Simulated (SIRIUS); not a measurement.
Input of a SIRIUS 7.12.0 run:

File sirius.json:

```json
{
  "control": {
    "processing_unit": "cpu",
    "verbosity": 2,
    "num_bands_to_print": 15,
    "print_forces": true,
    "print_stress": true
  },
  "parameters": {
    "electronic_structure_method": "pseudopotential",
    "xc_functionals": ["XC_GGA_X_PBE_SOL", "XC_GGA_C_PBE_SOL"],
    "gk_cutoff": 9.2,
    "pw_cutoff": 18.4,
    "ngridk": [9, 9, 9],
    "shiftk": [0, 0, 0],
    "smearing": "fermi_dirac",
    "smearing_width": 0.0018374661,
    "num_bands": 15,
    "num_mag_dims": 0,
    "num_dft_iter": 100,
    "energy_tol": 1e-08,
    "density_tol": 1e-06
  },
  "iterative_solver": {
    "type": "davidson",
    "min_tolerance": 1e-10
  },
  "mixer": {
    "type": "anderson",
    "beta": 0.7,
    "max_history": 8
  },
  "settings": {
    "tol_ne": 1e-10,
    "pseudo_grid_cutoff": 6.5
  },
  "unit_cell": {
    "lattice_vectors": [
      [0.0, 0.707106781187, 0.707106781187],
      [0.707106781187, 0.0, 0.707106781187],
      [0.707106781187, 0.707106781187, 0.0]
    ],
    "lattice_vectors_scale": 7.0766985738,
    "atom_coordinate_units": "lattice",
    "atom_types": ["Y", "N"],
    "atom_files": {
      "Y": "Y.json",
      "N": "N.json"
    },
    "atoms": {
      "Y": [
        [0.006419, 0.005059, -0.008716]
      ],
      "N": [
        [0.249802, 0.257925, 0.246023]
      ]
    }
  }
}
```

Potentials or basis: PseudoDojo 0.4.1 PBEsol standard (scalar relativistic).

The run is started by

```sh
$ upf_to_json Y.upf
$ upf_to_json N.upf
$ OMP_NUM_THREADS=1 sirius.scf --input=sirius.json --output=out.json --task=0
```

Q: What does it give for the pressure?

A: -4.4 GPa.

Q: What does it give for the largest force?

A: 0.174 eV/Å.

Q: What does it give for the band gap on the k mesh?

A: 2.01 eV.

Forces in eV/Å, atoms in the order of the input:
```
Y    0.154 -0.034 -0.074
N   -0.154  0.034  0.074
```

Caveat: an odd mesh through Γ misses points on the zone boundary, where band edges often lie.

Time and hardware: the PBEsol single point behind this (2 atoms in its input) took 4.2 min (wall time) on one thread of AMD EPYC 9R45 (Zen 5). The host was shared with other jobs, which can slow a run.
